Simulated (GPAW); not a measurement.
Crystal: Ta2N.

```
Ta N
1.0
     3.11286    0.00000    0.00000
    -1.55643    2.69582    0.00000
     0.00000    0.00000    4.86984
Ta N
2 1
Direct
  0.33333 0.66667 0.25471
  0.66667 0.33333 0.74529
  0.00000 0.00000 0.00000
```

The cell comes from a database or a generator and needn't be the stable form of this composition.

```yaml
Program: GPAW 26.7.0
Task: relaxation of cell and atoms
Functional: PBEsol
Dispersion: D3
Potentials_or_basis: PAW data sets generated in the run's folder for this functional
Cutoff: 800 eV
Basis: pw
k_mesh: 7 × 7 × 4
Occupations: fermi-dirac, width 0.05 eV
Spin: no spin polarisation
```

At the start: pressure -14.2 GPa; volume 13.62 Å³/atom.

Problem. Where does the relaxation end?

Solution. Over 7 steps the energy falls by 30.4 meV/atom and the volume is 12.95 Å³/atom (-4.9 %); space group P-3m1 (No. 164, to 0.05 Å).

The path:
```csv
step,energy change (eV),largest force (eV/Å),pressure (GPa),volume (Å³)
1,0.0000,0.2710,-14.23,40.87
2,-0.0528,0.0983,-9.53,40.17
3,-0.0892,0.2111,0.37,38.86
4,-0.0905,0.1254,-0.09,38.90
5,-0.0913,0.0031,-0.10,38.87
6,-0.0913,0.0095,0.00,38.86
7,-0.0913,0.0107,0.09,38.85
```

Final structure:
```cif
data_structure
_symmetry_space_group_name_H-M 'P 1'
_symmetry_Int_Tables_number 1
_cell_length_a 3.0664
_cell_length_b 3.0664
_cell_length_c 4.7705
_cell_angle_alpha 90.000
_cell_angle_beta 90.000
_cell_angle_gamma 120.000
_cell_volume 38.85
loop_
_atom_site_label
_atom_site_type_symbol
_atom_site_fract_x
_atom_site_fract_y
_atom_site_fract_z
_atom_site_occupancy
Ta1 Ta 0.33333 0.66667 0.25469 1
Ta2 Ta 0.66667 0.33333 0.74531 1
N1 N 0.00000 0.00000 0.00000 1
```

Caveat: the real-space grid changes only in steps as the cell moves; pairwise dispersion overbinds metals, which lowers pressure and volume.

Time and hardware: the PBEsol+D3 cell relaxation behind this (3 atoms in its input) took 2.7 min of wall time on one thread of Arm Neoverse V2. The host was shared with other jobs.
